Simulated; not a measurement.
MnRh: the effect of functional

MnRh:

```
Rh Mn
1.0
     2.72220    0.00000    0.00000
     0.00000    2.72220    0.00000
     0.00000    0.00000    3.48733
Rh Mn
1 1
Cartesian
  1.3611 1.3611 1.7437
  0.0000 0.0000 0.0000
```

The cell isn't the ideal one: volume scaled by 0.94.

Alike in all runs:

* Program: an electronic-structure code
* Task: single point
* Potentials or basis: all-electron LAPW, scalar-relativistic
* Cutoff: 286 eV (chosen from the basis error)
* Basis error allowed: 0.001 eV/atom
* k mesh: 10 × 10 × 8
* Occupations: fermi-dirac, width 0.05 eV
* Spin: collinear spin, ferromagnetic start
* Starting moments: [0.6, 4.0] μB

| functional | pressure (GPa) | moment (μB) |
| --- | --- | --- |
| LDA | -18.1 | 1.70 |
| PBEsol | 0.8 | 2.95 |
| r2SCAN | ? | ? |

**Question.** What does the run with functional r2SCAN give?

**Answer.** Pressure 17.0 GPa; moment 3.82 μB.

Time and hardware: 3 timed runs behind this (inputs of 2 atoms) took 27 to 61 s of wall time each, on 2 threads of Intel Xeon Platinum 8488C (Sapphire Rapids). The hosts were shared with other jobs. The program was a development build.
